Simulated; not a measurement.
# NiO (Fm-3m): a series of runs, part 2 of 2

Earlier steps stand in the parts before.

### Step 3. Density of states, PBE+U, collinear spin, program default start

File input.yaml:

```yaml
crystal:
  lattice:
    - [0.0, 2.0859016414, 2.0859016414]
    - [2.0859016414, 0.0, 2.0859016414]
    - [2.0859016414, 2.0859016414, 0.0]
  atoms:
    - { symbol: Ni, position: [0.0, 0.0, 0.0] }
    - { symbol: O, position: [0.5, 0.5, 0.5] }
hamiltonian:
  xc: pbe
  pseudopotentials: { kind: paw }
  hubbard:
    sites: [{ species: Ni, l: d, u_eff: 6.2 }]
    projectors: atomic
    double_counting: fll
magnetization:
  spin_polarized: true
kpoints:
  mp_grid: { grid: [11, 11, 11] }
scf:
  occupations: { method: gaussian, width: 0.15 }
  n_extra_bands: 1
  initial_density: { chi_scale: 0.1 }
  mixing: { preconditioner: local_kerker }
output:
  forces: true
  stress: true
  eigenvalues: true
  dos: { projected: false, de: 0.05, nscf_kmesh: { grid: [17, 17, 17] } }
```

Potentials or basis: built-in PAW.

Command:

```bash
$ dft run input.yaml --threads 1 --pin off --max-ram 2560MiB --backend cpu --events-out ev --progress --plain --runs-dir out
```

Log:

```text
Warning: RAYON_NUM_THREADS=1 ignored (pool sized by the plan → 1); use --threads N
scf.n_extra_bands = 1 over 12 filled bands (N_el = 24.0): the run solves 13 bands
Engine: dft, x86_64-unknown-linux-gnu
Pseudopotentials: kind: paw
Pseudopotential: Ni, paw, valence charge 18, recommended cutoff 420 eV (normal), Ni.paw
Pseudopotential: O, paw, valence charge 6, recommended cutoff 420 eV (normal), O.paw
Functional definition: PBE
  parameter kappa = 0.804
  parameter beta = 0.06672455060314922
  exchange = pbe_x(kappa = kappa, mu = beta*pi^2/3)
  correlation = pbe_c(beta = beta)
Crystal: 2 atoms, lattice volume = 18.151 Å³
Basis set: ecut = 420 eV, 339 PW (Γ), exchange–correlation on 40×40×40 points (8 copies of the dense FFT grid, shifted against one another)
Bands: 13, of which v1, the nominal top of the filled ones, is band 12 counted from 1 (11 counted from 0)
Symmetry: 48 space group operations
Space group: Fm-3m (ITA 225), of the structure as read, at distance tolerance 2.6e-5 Å
k-points: 56 of 1331
Non-local potential: Ni, projectors of the file, l = 0: 3, l = 1: 2, l = 2: 3, l = 3: 1
Non-local potential: O, projectors of the file, l = 0: 2, l = 1: 2, l = 2: 1
PAW form: soft (Blöchl's): semilocal exchange-correlation on the pseudo side does not see the compensation charge
PAW one-centre angular grid: Ni, 590 points (default); XC on 64 Gauss nodes
PAW one-centre angular grid: O, 110 points (default); XC on 64 Gauss nodes
Initial density: superposition of atomic densities (chi_scale 0.1, normalization cell, long waves kept (reshape's long-wave potential 0.00 eV rms))
Initial wavefunctions: pseudopotential atomic-orbital guess
Functional: x = pbe(κ = 0.804, μ = 0.2195149727645171), c = pbe(β = 0.06672455060314922)
spin=Collinear: local-Kerker preconditioning applied to the charge; magnetization (m = ρ↑ − ρ↓) channel mixes plain (no charge-response kernel on spin).
SCF iter   1: F=—  HF=-6407.756553 eV  |F-HF|=—  |Δ(HF+E_count)|=         —  Δρ=2.53e-1 (↑2.53e-1 ↓2.53e-1)  dr2=3.61e1  dr2_m=0.00e0  M=0.000 μB ∫|m|=0.000 μB  β_m=0.30  ethr=3.10e-3  ⟨swp⟩=3.8  Hψ=3136  notcnv=0
SCF iter   2: F=—  HF=-6401.259894 eV  |F-HF|=—  |Δ(HF+E_count)|=    6.50e0  Δρ=2.06e-1 (↑1.67e-1 ↓2.06e-1)  dr2=5.65e-1  dr2_m=5.45e0  M=2.000 μB ∫|m|=2.000 μB  ethr=3.10e-3  ⟨swp⟩=3.6  Hψ=2123  notcnv=0
Mixer restart at iter 2: flushing history
SCF iter   3: F=—  HF=-6402.366646 eV  |F-HF|=—  |Δ(HF+E_count)|=         —  Δρ=7.38e-2 (↑7.38e-2 ↓5.97e-2)  dr2=5.59e-1  dr2_m=2.58e-1  M=1.391 μB ∫|m|=1.404 μB  β_m=0.30  ethr=2.35e-3  ⟨swp⟩=2.4  Hψ=3638  notcnv=0
SCF iter   4: F=—  HF=-6402.810524 eV  |F-HF|=—  |Δ(HF+E_count)|=   4.44e-1  Δρ=4.14e-2 (↑2.79e-2 ↓4.14e-2)  dr2=2.18e-1  dr2_m=3.31e-2  M=1.548 μB ∫|m|=1.555 μB  β_m=0.50  ethr=2.33e-3  ⟨swp⟩=2.6  Hψ=3379  notcnv=0
SCF iter   5: F=—  HF=-6403.933756 eV  |F-HF|=—  |Δ(HF+E_count)|=    1.12e0  Δρ=8.77e-2 (↑2.63e-2 ↓8.77e-2)  dr2=7.20e-1  dr2_m=4.29e-1  M=1.997 μB ∫|m|=2.003 μB  β_m=0.75  ethr=9.08e-4  ⟨swp⟩=2.1  Hψ=2730  notcnv=0
SCF iter   6: F=—  HF=-6404.412653 eV  |F-HF|=—  |Δ(HF+E_count)|=   4.79e-1  Δρ=3.22e-2 (↑1.33e-2 ↓3.22e-2)  dr2=1.00e-1  dr2_m=7.13e-2  M=2.000 μB ∫|m|=2.008 μB  β_m=0.87  ethr=9.08e-4  ⟨swp⟩=2.3  Hψ=3453  notcnv=0
WARN: iteration 6: the fill leaves next to no room in one spin channel (spin ↑): the net moment +2.0000 μB, against the cap that the 13 bands of a channel set, 2·13 − N_el = 2.0000 μB — raise scf.n_extra_bands
SCF iter   7: F=—  HF=-6404.441005 eV  |F-HF|=—  |Δ(HF+E_count)|=   2.84e-2  Δρ=1.81e-2 (↑5.47e-3 ↓1.81e-2)  dr2=5.26e-2  dr2_m=1.75e-2  M=2.000 μB ∫|m|=2.007 μB  β_m=0.91  ethr=4.17e-4  ⟨swp⟩=1.7  Hψ=2416  notcnv=0
SCF iter   8: F=—  HF=-6404.438975 eV  |F-HF|=—  |Δ(HF+E_count)|=   2.03e-3  Δρ=3.71e-3 (↑1.63e-3 ↓3.71e-3)  dr2=1.34e-3  dr2_m=9.37e-4  M=2.000 μB ∫|m|=2.006 μB  β_m=0.86  ethr=2.19e-4  ⟨swp⟩=2.1  Hψ=2443  notcnv=0
SCF iter   9: F=—  HF=-6404.438791 eV  |F-HF|=—  |Δ(HF+E_count)|=   1.85e-4  Δρ=1.57e-3 (↑1.57e-3 ↓7.99e-4)  dr2=1.95e-4  dr2_m=1.60e-4  M=2.000 μB ∫|m|=2.006 μB  β_m=0.93  ethr=5.59e-6  ⟨swp⟩=2.2  Hψ=3416  notcnv=0
SCF iter  10: F=—  HF=-6404.438839 eV  |F-HF|=—  |Δ(HF+E_count)|=   4.83e-5  Δρ=5.35e-4 (↑1.87e-4 ↓5.35e-4)  dr2=6.08e-5  dr2_m=7.28e-6  M=2.000 μB ∫|m|=2.006 μB  β_m=0.93  ethr=8.13e-7  ⟨swp⟩=2.0  Hψ=2352  notcnv=0
SCF iter  11: F=—  HF=-6404.438825 eV  |F-HF|=—  |Δ(HF+E_count)|=   1.40e-5  Δρ=2.17e-4 (↑8.88e-5 ↓2.17e-4)  dr2=6.47e-6  dr2_m=2.71e-6  M=2.000 μB ∫|m|=2.006 μB  β_m=0.97  ethr=2.53e-7  ⟨swp⟩=2.3  Hψ=2074  notcnv=0
SCF iter  12: F=—  HF=-6404.438824 eV  |F-HF|=—  |Δ(HF+E_count)|=   5.08e-7  Δρ=3.86e-5 (↑2.11e-5 ↓3.86e-5)  dr2=1.15e-7  dr2_m=1.28e-7  M=2.000 μB ∫|m|=2.006 μB  β_m=0.98  ethr=2.70e-8  ⟨swp⟩=2.0  Hψ=2253  notcnv=0
SCF iter  13: F=-6404.438824 eV  HF=-6404.438824 eV  |F-HF|=5.37e-11  |Δ(HF+E_count)|=   2.37e-8  Δρ=1.02e-6 (↑1.02e-6 ↓4.63e-7)  dr2=7.08e-11  dr2_m=6.26e-11  M=2.000 μB ∫|m|=2.006 μB  ethr=4.17e-10  ⟨swp⟩=4.4  Hψ=6414  notcnv=0
SCF 1 converged in 13 iterations: F = -6404.438824 eV  dr2 = 7.08e-11
NSCF: frozen V_eff on 165 k-points
SCF converged after 13 iterations
Magnetization: 2.0000 μB (13.0000 up, 11.0000 down)
Absolute magnetization: 2.0047 μB (∫|ρ↑−ρ↓|, with the PAW one-centre terms)
Spin contamination: 0.0014 ħ² per cell (⟨S²⟩ above its minimum at these occupations)
Per-site moments (μB) at R_I (Å): [(1.7105080226388039, 0.8604344270775), (0.21318342010624222, 0.8604344270775)]
Free energy (F): -6404.438824 eV
Harris-Foulkes:  -6404.438824 eV  (|F-HF|=5.37e-11)
Internal energy: -6404.438824 eV  (E = F + TS)
E sigma→0 (E₀):  -6404.438824 eV
Fermi energy:    14.836191 eV
--- Per-component energies (eV) ---
  E_band       = -355.360124
  E_kinetic    = 450.574334
  E_local      = -3981.683014  (includes V_loc(G=0)·N_el)
  E_nonlocal   = 690.293254
  E_hartree    = 1635.764539
  E_xc         = -156.309402
  E_vxc        = -200.513691  (∫ρ·V_xc dr)
  E_hubbard    = 1.020537  (on-site DFT+U / exact-exchange correction)
  E_vhub       = -23.942667  (the Hubbard potential's part of the band-sum identity)
  E_paw        = -1789.303361  (= ΣΔE_a)
  E_vpaw       = -561.621189  (= ΣTr[D̂ρ^β])
  E_aug_tail   = 0.003199  (compensation charges beyond the density's cutoff)
  E_ewald      = -3254.798910
  E_smearing   = -0.000000  (= −TS)
  E_closure    = -0.000000  (closes the sum)
  Σ components = -6404.438824   (vs F -6404.438824, Δ=0.00e0)
--- Forces (eV/Å), atoms counted from 1 ---
  atom   1  Ni    -0.00000000     0.00000000    -0.00000000
  atom   2  O      0.00000000     0.00000000    -0.00000000
  max |Σ_I F_I| component: 1.42e-29 eV/Å
--- Stress (GPa, compression-positive) ---
       16.206608       0.000000       0.000000
        0.000000      16.206608       0.000000
        0.000000      -0.000000      16.206608
  P = ⅓ Tr σ = 16.2066 GPa (162.066 kbar)
--- Band table (eV; the first three rows and the last of 112) ---
  k-point 0 ↑: bands = ["-90.6925", "-51.0514", "-51.0514", "-51.0514", "-5.4770", "7.5396", "7.5396", "8.1846", "8.1846", "8.1846", "12.0167", "12.0167", "12.0167"]
  k-point 1 ↑: bands = ["-90.6923", "-51.0538", "-51.0517", "-51.0517", "-5.3781", "7.3859", "7.3859", "8.0482", "8.2183", "8.2183", "11.5440", "12.2224", "12.2224"]
  k-point 2 ↑: bands = ["-90.6919", "-51.0603", "-51.0527", "-51.0527", "-5.1025", "6.9906", "6.9906", "7.5311", "8.3568", "8.3568", "10.8566", "12.7137", "12.7137"]
  k-point 55 ↓: bands = ["-88.4578", "-48.8970", "-48.8950", "-48.8840", "-3.2233", "7.6049", "7.6890", "10.0840", "10.3121", "11.2068", "11.2404", "16.4217", "16.8926"]
Occupation matrices written to <dir>
```

Run time: 1.7 s. Hardware: 1 thread of AMD EPYC 9B45 (Zen 5), shared host; peak memory 0.37 GiB.

Results:

```
Free energy            : -6404.4388 eV
Pressure               : 16.2 GPa
Band gap on the k mesh : 1.62 eV, indirect (least direct gap 2.35 eV)
Net moment             : 2.00 μB per cell
Absolute moment        : 2.00 μB per cell
Site moments           : Ni +1.71; O +0.21 μB
```

Levels at points of the mesh, in eV from the valence-band top:
Spin up:
```tsv
k point	band 11	band 12	band 13
(0.00, 0.00, 0.00)	-1.99	-1.99	-1.99
```
Spin down:
```csv
k point,band 8,band 9,band 10,band 11,band 12,band 13
"(0.00, 0.00, 0.00)",-4.83,-1.61,-1.61,-1.61,1.62,1.62
```

States per cell in windows of 0.5 eV (zero at the valence-band top; states under -8 eV left out):
```csv
from (eV),up,down
-8.0,0.94,0.12
-7.5,0.80,0.19
-7.0,0.70,0.27
-6.5,0.16,0.43
-6.0,0.30,0.48
-5.5,1.34,0.32
-5.0,0.37,0.49
-4.5,0.04,0.47
-4.0,0.17,0.45
-3.5,0.88,0.51
-3.0,0.28,1.07
-2.5,0.32,0.74
-2.0,0.41,0.41
-1.5,0.32,0.00
-1.0,0.30,0.00
-0.5,0.27,0.00
0.0,0.00,0.00
0.5,0.00,0.00
1.0,0.00,0.00
1.5,0.00,0.07
2.0,0.00,0.49
2.5,0.00,0.67
3.0,0.00,0.46
3.5,0.00,0.30
4.0,0.00,0.00
4.5,0.00,0.00
5.0,0.00,0.00
5.5,0.00,0.00
6.0,0.00,0.00
6.5,0.00,0.00
7.0,0.00,0.00
7.5,0.00,0.00
```

Eigenvalues of the final occupation matrices:
```tsv
site	spin	trace	eigenvalues
site 1	1	4.99	1.00 1.00 1.00 1.00 1.00
site 1	2	3.39	0.20 0.20 1.00 1.00 1.00
```

Caveat: the magnetic or orbital state may not be the lowest; odd divisions of the mesh miss points on the zone boundary, where band edges often lie, so the gap on the mesh can be too wide; the pressure holds a Pulay correction of +0.8 GPa for the finite cutoff; a cell with one magnetic atom can't hold antiferromagnetic order, which such compounds often take. The state reached can hang on the start; a lower one may exist.

### Step 4. Elastic constants, PBEsol+U, collinear spin, ferromagnetic start (volume scaled by 0.92)

File input.yaml:

```yaml
crystal:
  lattice:
    - [0.0, 2.028724629, 2.028724629]
    - [2.028724629, 0.0, 2.028724629]
    - [2.028724629, 2.028724629, 0.0]
  atoms:
    - { symbol: Ni, position: [0.0, 0.0, 0.0], spin: 1.0 }
    - { symbol: O, position: [0.5, 0.5, 0.5] }
hamiltonian:
  xc: pbesol
  pseudopotentials: { kind: paw, source: jth, xc_functional: pbe }
  hubbard:
    sites: [{ species: Ni, l: d, u_eff: 2.0 }]
    projectors: all-electron-ortho-atomic
magnetization:
  spin_polarized: true
kpoints:
  mp_grid: { grid: [9, 9, 9] }
scf:
  occupations: { method: gaussian, width: 0.1 }
  initial_density: { chi_scale: 0.3 }
output:
  forces: true
  stress: true
elastic:
  mode: relaxed_ion
  stencil: two_point
```

Potentials or basis: JTH PAW.

Command:

```bash
$ dft run input.yaml --threads 1 --pin off --max-ram 2560MiB --backend cpu --events-out ev --progress --plain --runs-dir out
```

Run time: 49 s. Hardware: 1 thread of AMD EPYC 9B45 (Zen 5), shared host; peak memory 1.3 GiB.

It converged, with:

```
Free energy                     : -6363.0748 eV
Pressure                        : 22.1 GPa
Band gap on the k mesh          : none (metal or under the smearing width)
Net moment                      : 1.97 μB per cell
Absolute moment                 : 1.97 μB per cell
Site moments                    : Ni +1.58; O +0.32 μB
Elastic constants C11, C12, C44 : 516, 193, 63 GPa
Voigt bulk modulus              : 300 GPa
```

Levels at points of the mesh, in eV from the Fermi level:
Spin up:
```csv
k point,band 10,band 11,band 12,band 13,band 14,band 15,band 16,band 17
"(0.00, 0.00, 0.00)",-4.02,-3.14,-3.14,-3.14,2.04,17.86,19.33,19.33
```
Spin down:
```
           k point  band 9  band 10  band 11  band 12  band 13  band 14
(0.00, 0.00, 0.00)   -2.56    -2.56    -2.56    -0.24    -0.24     2.45
```

Elastic tensor in Voigt notation (GPa, in the Cartesian axes of the cell as first typed):
```
516 193 193   0   0   0
193 516 193   0   0   0
193 193 516   0   0   0
  0   0   0  63   0   0
  0   0   0   0  63   0
  0   0   0   0   0  63
```

Eigenvalues of the final occupation matrices:
| site | spin | trace | eigenvalues |
| --- | --- | --- | --- |
| site 1 | 1 | 4.98 | 0.99 0.99 1.00 1.00 1.00 |
| site 1 | 2 | 3.40 | 0.21 0.21 0.99 0.99 0.99 |

Caveat: the magnetic or orbital state may not be the lowest; the cell is more than 3 GPa from zero pressure, which shifts response properties; elastic constants of metals need much finer meshes, so these are rough; a cell with one magnetic atom can't hold antiferromagnetic order, which such compounds often take.

### Step 5. For comparison

An earlier run on the cell as given: functional PBE; potentials or basis built-in PAW; cutoff 420 eV (not typed: the program's choice for these potentials); k mesh 11 × 11 × 11; occupations fermi-dirac, width 0.05 eV; collinear spin, ferromagnetic start; starting moments [1.0, 0.0] μB.

* Pressure: 5.7 GPa
* Band gap on the k mesh: none (metal or under the smearing width)
* Net moment: 1.73 μB per cell
* Absolute moment: 1.73 μB per cell
* Site moments: Ni +1.40; O +0.27 μB

### Step 6. The runs side by side

| task | level | potentials or basis | spin | U | cell | k mesh | cutoff (eV) | smearing | hubbard projectors | double counting | atoms under strain | other keys | gap on the mesh (eV) | pressure (GPa) | moment (μB) |
| --- | --- | --- | --- | --- | --- | --- | --- | --- | --- | --- | --- | --- | --- | --- | --- |
| electric field gradients | PBEsol+D4+U | built-in PAW earlier set | collinear, random start | Ni d U = 5 eV | as given | 11 × 11 × 11 | 1080 | cold 0.05 eV | ortho-atomic (the default) | fll (the default) | - | - | 1.49 | 0.6 | 2.00 |
| density of states | PBE+U | built-in PAW | collinear, program default start | Ni d U = 6.2 eV | as given | 11 × 11 × 11 | 420 | gaussian 0.15 eV | atomic | fll | - | scf.initial_density.chi_scale = 0.1; … | 1.62 | 16.2 | 2.00 |
| elastic constants | PBEsol+U | JTH PAW | collinear, ferromagnetic start | Ni d U = 2.0 eV | volume scaled by 0.92 | 9 × 9 × 9 | 2400 | gaussian 0.1 eV | all-electron-ortho-atomic | fll (the default) | relaxed | scf.initial_density.chi_scale = 0.3 | none | 22.1 | 1.97 |
| single point | PBE | built-in PAW | collinear, ferromagnetic start | - | as given | 11 × 11 × 11 | 420 | fermi-dirac 0.05 eV | - | - | - | - | none | 5.7 | 1.73 |

Caveats: a cell with one magnetic atom can't hold antiferromagnetic order, which such compounds often take; the magnetic or orbital state may not be the lowest (some runs); odd divisions of the mesh miss points on the zone boundary, where band edges often lie, so the gap on the mesh can be too wide (some runs); the PAW data sets come from PBE, with cores solved anew for the run's functional, which leaves a small shift of forces and pressure (some runs); the cell is more than 3 GPa from zero pressure, which shifts response properties (some runs); elastic constants of metals need much finer meshes, so these are rough (some runs); semilocal functionals often make such compounds metallic where correlation or magnetic order opens a gap, which also shifts bond lengths (some runs).

Absolute energies hang on the potentials; compare differences alone.
